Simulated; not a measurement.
# I (Fmmm): notebook, part 3 of 3

Earlier steps stand in the parts before.

## Step 5: Relaxation of cell and atoms, PBEsol, target pressure 10 GPa, at which the enthalpy is minimised

The input, input.yaml:

```yaml
crystal:
  lattice:
    - [0.0, 2.3656004428, 3.9098401324]
    - [2.1922454667, 0.0, 3.9098401324]
    - [2.1922454667, 2.3656004428, 0.0]
  atoms:
    - { symbol: I, position: [0.0, 0.0, 0.0] }
hamiltonian:
  xc: pbesol
  pseudopotentials: { kind: paw }
kpoints:
  mp_grid: { grid: [9, 9, 9] }
scf:
  occupations: { method: fermi_dirac, width: 0.05 }
output:
  forces: true
  stress: true
  eigenvalues: true
relax:
  f_tol: 0.01
  max_steps: 40
  cell: { stress_tol: 0.05, p_target: 10.0 }
```

Potentials or basis: built-in PAW.

On the command line:

```
dft run input.yaml --threads 2 --pin off --max-ram 5632MiB --backend cpu --events-out ev --progress --plain --runs-dir out
```

Log:

```text
Warning: RAYON_NUM_THREADS=2 ignored (pool sized by the plan → 2); use --threads N
Engine: dft, x86_64-unknown-linux-gnu
Pseudopotentials: kind: paw
Pseudopotential: I, paw, valence charge 17, recommended cutoff 420 eV (normal), I.paw
Functional definition: PBEsol
  exchange = pbesol_x
  correlation = pbesol_c
Crystal: 1 atoms, lattice volume = 40.553 Å³
Basis set: ecut = 420 eV, 797 PW (Γ), exchange–correlation on 64×60×48 points (8 copies of the dense FFT grid, shifted against one another)
Bands: 13, of which v1, the nominal top of the filled ones, is band 9 counted from 1 (8 counted from 0)
Symmetry: 8 space group operations
Space group: Fmmm (ITA 69), of the structure as read, at distance tolerance 3.4e-5 Å
k-points: 125 of 729
Non-local potential: I, projectors of the file, l = 0: 2, l = 1: 2, l = 2: 2, l = 3: 2
[... 139 lines left out ...]
  E_smearing   = -0.003319  (= −TS)
  E_closure    = 0.000000  (closes the sum)
  Σ components = -7432.003331   (vs F -7432.003331, Δ=0.00e0)
--- Forces (eV/Å), atoms counted from 1 ---
  atom   1  I      0.00000000     0.00000000    -0.00000000
  max |Σ_I F_I| component: 5.55e-32 eV/Å
--- Stress (GPa, compression-positive) ---
        9.971287      -0.000000      -0.000000
       -0.000000       9.965706      -0.000000
       -0.000000      -0.000000       9.965206
  P = ⅓ Tr σ = 9.9674 GPa (99.674 kbar)
--- Band table (eV; the first three rows and the last of 125) ---
  k-point 0: bands = ["-34.3293", "-34.2771", "-34.0895", "-34.0894", "-34.0449", "-4.2974", "11.0399", "13.0499", "13.0522", "17.9048", "19.3491", "21.1885", "23.0290"]
  k-point 1: bands = ["-34.3247", "-34.2786", "-34.0908", "-34.0891", "-34.0430", "-4.0940", "10.6895", "11.6531", "13.1245", "18.3480", "19.9111", "20.5963", "22.1626"]
  k-point 2: bands = ["-34.3132", "-34.2824", "-34.0943", "-34.0881", "-34.0380", "-3.5084", "8.7204", "10.4394", "13.3263", "17.6766", "20.1940", "20.9399", "24.1212"]
  k-point 124: bands = ["-34.3257", "-34.2779", "-34.0869", "-34.0851", "-34.0418", "-2.7090", "5.0924", "10.2875", "11.9502", "17.7251", "19.4374", "26.6096", "29.0792"]
--- Relaxed structure (9 steps of the walk, 9 accepted, 1 SCFs on fresh bases) ---
  F+E_penalty+E_count = -7432.00333115 eV   max|allowed force component| = 0.000e0 eV/Å   (the final SCF, on the basis selected at the relaxed cell)
  cell:  # Å, volume = 27.9361 Å³
    - [-1.2376983243101164e-32, 2.1524013014886574, 3.0167155209076]
    - [2.1511900608293297, -6.913902584180299e-17, 3.0167155209076]
    - [2.1511900608293297, 2.1524013014886574, -4.1831712962067756e-17]
  atoms:
    - { symbol: I, position: [0.0, 0.0, 0.0] }
```

Wall time 6.9 s (2 threads of AMD EPYC 9R45 (Zen 5), shared host); peak memory 0.44 GiB.

Results:

```yaml
Free_energy: -7432.0033 eV
Relaxed_volume: 27.94 Å³/atom
Relaxed_cell: a = 3.706 Å, b = 3.705 Å, c = 3.043 Å, α = 65.77°, β = 65.74°, γ = 48.49°
Space_group_after_relaxing_to_0.05_Å: I4/mmm (No. 139)
Energy_change_on_relaxing_the_enthalpy_is_what_falls: +187.7 meV/atom
Ionic_steps: 10
Pressure_after_relaxing: 10.0 GPa
Band_gap_on_the_k_mesh: none (metal or under the smearing width)
```

The path:
```tsv
step	energy change (eV)	largest force (eV/Å)	volume (Å³)
1	0.0000	0.0000	40.55
2	0.0106	0.0000	35.45
3	0.0637	0.0000	32.41
4	0.0840	0.0000	30.69
5	0.1520	0.0000	28.74
6	0.1927	0.0000	27.86
7	0.1930	0.0000	27.84
8	0.1835	0.0000	27.99
9	0.1865	0.0000	27.94
10	0.1877	0.0000	27.94
```

Final structure:
```xyz
1
Lattice="0.0000 2.1524 3.0167 2.1512 0.0000 3.0167 2.1512 2.1524 0.0000" Properties=species:S:1:pos:R:3 pbc="T T T"
I     0.0000    0.0000    0.0000
```

Levels at points of the mesh, in eV from the Fermi level:
```csv
k point,band 5,band 6,band 7,band 8,band 9,band 10,band 11,band 12,band 13
"(0.00, 0.00, 0.00)",-45.56,-15.82,-0.48,1.53,1.53,6.39,7.83,9.67,11.51
```

Caveat: the volume moved by over 15 %; the plane-wave basis is chosen anew once the cell has moved, so the energies of steps on either side of that aren't comparable; an odd number of electrons without spin polarisation forces a metal; a magnetic or distorted state may lie lower; the PAW data sets come from PBE, with cores solved anew for the run's functional, which leaves a small shift of forces and pressure.

## Step 6: Relaxation of cell and atoms, PBEsol, target pressure 20 GPa, at which the enthalpy is minimised

Edit input.yaml of step 5 so:

```diff
@@ -21,2 +21,2 @@
   max_steps: 40
-  cell: { stress_tol: 0.05, p_target: 10.0 }
+  cell: { stress_tol: 0.05, p_target: 20.0 }
```

Potentials or basis: built-in PAW.

On the command line:

```
dft run input.yaml --threads 2 --pin off --max-ram 5632MiB --backend cpu --events-out ev --progress --plain --runs-dir out
```

Run time: 8.5 s. Hardware: 2 threads of AMD EPYC 9R45 (Zen 5), shared host; peak memory 0.45 GiB.

Results (log left out):

```
Free energy                                            : -7431.7174 eV
Relaxed volume                                         : 24.79 Å³/atom
Relaxed cell                                           : a = 3.496 Å, b = 3.496 Å, c = 2.981 Å, α = 64.76°, β = 64.76°, γ = 50.48°
Space group after relaxing (to 0.05 Å)                 : I4/mmm (No. 139)
Energy change on relaxing (the enthalpy is what falls) : +473.6 meV/atom
Ionic steps                                            : 13
Pressure after relaxing                                : 20.0 GPa
Band gap on the k mesh                                 : none (metal or under the smearing width)
```

The path:
```tsv
step	energy change (eV)	largest force (eV/Å)	volume (Å³)
1	0.0000	0.0000	40.55
2	0.0169	0.0000	35.22
3	0.1188	0.0000	31.54
4	0.2097	0.0000	29.11
5	0.2888	0.0000	27.26
6	0.3967	0.0000	25.64
7	0.4287	0.0000	25.19
8	0.4976	0.0000	24.59
9	0.4669	0.0000	24.83
10	0.4708	0.0000	24.80
11	0.4721	0.0000	24.80
12	0.4736	0.0000	24.79
13	0.4736	0.0000	24.79
```

Final structure:
```yaml
crystal:
  lattice:
    - [0.00000, 2.10833, 2.78848]
    - [2.10805, 0.00000, 2.78848]
    - [2.10805, 2.10833, 0.00000]
  atoms:
    - { symbol: I, position: [0.00000, 0.00000, 0.00000] }
```

Levels at points of the mesh, in eV from the Fermi level:
```
           k point  band 7  band 8  band 9  band 10  band 11  band 12
(0.00, 0.00, 0.00)    0.41    1.97    1.97     7.76     8.12    10.54
```

Caveat: the volume moved by over 15 %; the plane-wave basis is chosen anew once the cell has moved, so the energies of steps on either side of that aren't comparable; an odd number of electrons without spin polarisation forces a metal; a magnetic or distorted state may lie lower; the PAW data sets come from PBE, with cores solved anew for the run's functional, which leaves a small shift of forces and pressure.

## Step 7: Relaxation of cell and atoms, PBEsol, target pressure 30 GPa, at which the enthalpy is minimised

Edit input.yaml of step 6 so:

```diff
@@ -21,2 +21,2 @@
   max_steps: 40
-  cell: { stress_tol: 0.05, p_target: 20.0 }
+  cell: { stress_tol: 0.05, p_target: 30.0 }
```

On the command line:

```
dft run input.yaml --threads 2 --pin off --max-ram 5632MiB --backend cpu --events-out ev --progress --plain --runs-dir out
```

It took 11 s on 2 threads of AMD EPYC 9R45 (Zen 5), shared host; peak memory 0.45 GiB.

It converged, with:

* Free energy: -7431.3754 eV
* Relaxed volume: 22.53 Å³/atom
* Relaxed cell: a = 3.297 Å, b = 3.297 Å, c = 2.981 Å, α = 63.12°, β = 63.12°, γ = 53.76°
* Space group after relaxing (to 0.05 Å): I4/mmm (No. 139)
* Energy change on relaxing (the enthalpy is what falls): +815.6 meV/atom
* Ionic steps: 17
* Pressure after relaxing: 30.0 GPa
* Band gap on the k mesh: none (metal or under the smearing width)

Step by step:
| step | energy change (eV) | largest force (eV/Å) | volume (Å³) |
| --- | --- | --- | --- |
| 1 | 0.0000 | 0.0000 | 40.55 |
| 2 | 0.0197 | 0.0000 | 35.13 |
| 3 | 0.1559 | 0.0000 | 31.08 |
| 4 | 0.3047 | 0.0000 | 28.30 |
| 5 | 0.4276 | 0.0000 | 26.27 |
| 6 | 0.5314 | 0.0000 | 24.69 |
| 7 | 0.7999 | 0.0000 | 22.91 |
| 8 | 0.7600 | 0.0000 | 22.98 |
| 9 | 0.7903 | 0.0000 | 22.72 |
| 10 | 0.8505 | 0.0000 | 22.37 |
| 11 | 0.8032 | 0.0000 | 22.59 |
| 12 | 0.8063 | 0.0000 | 22.58 |
| 13 | 0.8225 | 0.0000 | 22.49 |
| 14 | 0.8130 | 0.0000 | 22.54 |
| 15 | 0.8143 | 0.0000 | 22.54 |
| 16 | 0.8156 | 0.0000 | 22.53 |
| 17 | 0.8156 | 0.0000 | 22.53 |

Final structure:
```xyz
1
Lattice="0.0000 2.1081 2.5350 2.1082 0.0000 2.5350 2.1082 2.1081 0.0000" Properties=species:S:1:pos:R:3 pbc="T T T"
I     0.0000    0.0000    0.0000
```

Levels at points of the mesh, in eV from the Fermi level:
| k point | band 7 | band 8 | band 9 | band 10 | band 11 | band 12 |
| --- | --- | --- | --- | --- | --- | --- |
| (0.00, 0.00, 0.00) | 1.55 | 2.20 | 2.20 | 8.48 | 10.01 | 10.31 |

Caveat: the volume moved by over 15 %; the plane-wave basis is chosen anew once the cell has moved, so the energies of steps on either side of that aren't comparable; an odd number of electrons without spin polarisation forces a metal; a magnetic or distorted state may lie lower; the PAW data sets come from PBE, with cores solved anew for the run's functional, which leaves a small shift of forces and pressure. The run has no spin-orbit coupling, so splittings on I are missing.

## Step 8: The runs side by side

| cell | target pressure (GPa) | gap on the mesh (eV) | pressure (GPa) |
| --- | --- | --- | --- |
| relaxed | 0 | none | 0.0 |
| relaxed to 2 GPa | 2 | none | 2.0 |
| relaxed to 5 GPa | 5 | none | 5.0 |
| relaxed to 10 GPa | 10 | none | 10.0 |
| relaxed to 20 GPa | 20 | none | 20.0 |
| relaxed to 30 GPa | 30 | none | 30.0 |

Alike in all rows: task relaxation of cell and atoms; level PBEsol; potentials or basis built-in PAW; no spin polarisation; k mesh 9 × 9 × 9; cutoff (eV) 420; smearing fermi-dirac 0.05 eV.

Caveats: the plane-wave basis is chosen anew once the cell has moved, so the energies of steps on either side of that aren't comparable; an odd number of electrons without spin polarisation forces a metal; a magnetic or distorted state may lie lower; the PAW data sets come from PBE, with cores solved anew for the run's functional, which leaves a small shift of forces and pressure; the volume moved by over 15 % (some runs).

Total energies depend on the potentials used, so only differences within one code and one set of settings carry meaning.
